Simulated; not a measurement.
Least gaps of 7 solids at two levels of theory, each on its r2SCAN cell, computed with a PAW code; one solid is withheld. Hybrids mostly run on coarser meshes. The set is drawn from solids with one anion, without Pb, Bi, Tl or Hg, whose band edges agree at both levels. The values are computed, spin-unpolarised, and not measurements.

| solid | r2SCAN (eV) | HSE06 (eV) | edges, r2SCAN |
| --- | --- | --- | --- |
| CdIn2O4 (Fd-3m) | 1.57 | 2.53 | L → Γ |
| In2O3 (corundum) | 1.80 | 2.73 | (0, 0.193, -0.198) → Γ |
| TiAl2O5 (Cmcm) | 3.47 | 4.75 | Γ → Y |
| BaZrO3 (cubic perovskite) | 3.73 | 4.69 | R → Γ |
| ZrO2 (fluorite) | 3.89 | 4.98 | X → Γ |
| SiO2 (P4_12_12) | 6.35 | 7.51 | Γ |

Question: Fit a straight line y = a x + b, with x the r2SCAN gap and y the HSE06 gap.

Answer: n = 6, Σx = 20.810, Σy = 27.190, Σx² = 87.113, Σxy = 109.923. Then a = (nΣxy − ΣxΣy)/(nΣx² − (Σx)²) = 1.046 and b = (Σy − aΣx)/n = +0.905 eV. The standard error of a is 0.033, and the residuals are CdIn2O4 -0.02, In2O3 -0.06, TiAl2O5 +0.22, BaZrO3 -0.12, ZrO2 +0.01, SiO2 -0.04 eV.

Question: CaO (Fm-3m) has an r2SCAN gap of 4.20 eV. Predict its HSE06 gap.

Answer: 1.046 × 4.20 + (0.905) = 5.30 eV; the run gives 5.31 eV. The miss, +0.01 eV, is within the scatter of the fitted rows (largest residual 0.22 eV).

Question: Is the correction a rigid shift, or does it grow with the gap?

Answer: The slope, 1.046 ± 0.033, can't be told from one, so these rows are served by a rigid shift of +1.06 eV. The row-by-row corrections run from +0.93 to +1.28 eV.

Spin-orbit coupling is left out, which matters wherever the heavy atoms make up the band edges.

Where an edge lies off the special points, it is a point of the mesh or the k point where a search put PBE's edge or least direct gap, reused for the other functionals, whose own edges may lie a little apart.

The meshes of the hybrids are coarse, so their gaps aren't converged to the digits shown.

Time and hardware: 41 timed runs behind this (inputs of 2 to 16 atoms) took 0.42 s to 4.9 min of wall time each (median 15 s), on 2 to 4 threads of various AMD EPYC, Arm Neoverse and Intel Xeon processors (where recorded), plus one NVIDIA H100 GPU for 5 of the runs. For example: PBE band structure (7 runs), 0.42 to 21 s each on 2 to 4 threads, plus one NVIDIA H100 GPU for one of the runs; HSE06 single point (7 runs), 13 s to 4.9 min each on 2 to 4 threads, plus one NVIDIA H100 GPU for one of the runs. This isn't a like-for-like benchmark. Some hosts were shared, so the times are rough. The program was a development build.
